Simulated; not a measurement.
**V₂O₅: V-51 NMR of the central transition**

Cell: a computed structure from the Materials Project (it need not be an observed phase), taken as it stands.

Space group C2/m (No. 12); a = 15.3560, b = 3.5790, c = 10.1604 Å, β = 110.79°.

```
site  Wyckoff  site symmetry       x       y       z
  V1       4i              m  0.1184  0.0000  0.1158
  V3       4i              m  0.2910  0.0000  0.4145
  V4       4i              m  0.3407  0.0000  0.1107
  O7       4i              m  0.1822  0.0000  0.9445
  O8       4i              m  0.1140  0.0000  0.2710
  O9       4i              m  0.2434  0.0000  0.5741
 O10       4i              m  0.3632  0.0000  0.9250
 O11       4i              m  0.2680  0.0000  0.2232
 O12       4i              m  0.4006  0.0000  0.4809
 O13       4i              m  0.4438  0.0000  0.2209
 O15       2a            2/m  0.0000  0.0000  0.0000
```

One atom of each set is listed; the run and its k-mesh use a cell of 21 atoms with edges of 7.88, 7.88, 10.16 Å.

Method: Kohn–Sham DFT, PBE, plane waves and PAW (field gradients read without the response of the frozen cores, which leaves them typically 4 to 6 % off), scalar-relativistic, 420 eV cutoff, Γ-centred 7×7×3 k-points, Fermi–Dirac smearing 0.02 eV.

V-51 has I = 7/2 and Q = -52.00 mb (Pyykkö 2018); at 35.2 T its Larmor frequency is ν₀ = 394.7 MHz. Only the quadrupole interaction is simulated: positions count from each site's isotropic chemical shift, and J coupling is left out, as are shift anisotropy and dipolar coupling, which fast spinning averages.

Problem. Simulate the second-order pattern (fast magic-angle spinning, Gaussian broadening 0.03 kHz) of site V1 (4 O at 1.60–1.88 Å; also 2 O at 2.17–2.28 Å).

Solution. The calculation gives C_Q = -6.18 MHz and η = 0.82, so ν_Q = 0.441 MHz and the centre of gravity lies at -0.766 ppm (-0.303 kHz).

(offset (kHz), height): (-0.7236, 0), (-0.6990, 2), (-0.6744, 7), (-0.6498, 10), (-0.6252, 17), (-0.6005, 20), (-0.5759, 21), (-0.5513, 22), (-0.5267, 23), (-0.5021, 25), (-0.4775, 26), (-0.4529, 28), (-0.4283, 31), (-0.4037, 37), (-0.3791, 67), (-0.3545, 100), (-0.3298, 93), (-0.3052, 93), (-0.2806, 85), (-0.2560, 66), (-0.2314, 56), (-0.2068, 49), (-0.1822, 45), (-0.1576, 41), (-0.1330, 38), (-0.1084, 36), (-0.0838, 34), (-0.0592, 32), (-0.0345, 30), (-0.0099, 20), (0.0147, 3), (0.0393, 0)

The largest force is 0.7 eV/Å, so the atoms aren't at the calculated equilibrium and relaxing them would move these values.

The run behind this (21 atoms in its input) needed 2.2 min (wall time) on one thread of Intel Xeon Platinum 8259CL (Skylake/Cascade Lake), with a peak memory of 1.1 GiB. Command: `dft run input.yaml --threads 1 --pin off --max-ram 3072MiB --backend cpu --events-out ev --progress --plain --runs-dir out`. The host was shared with other jobs. The program was a development build.
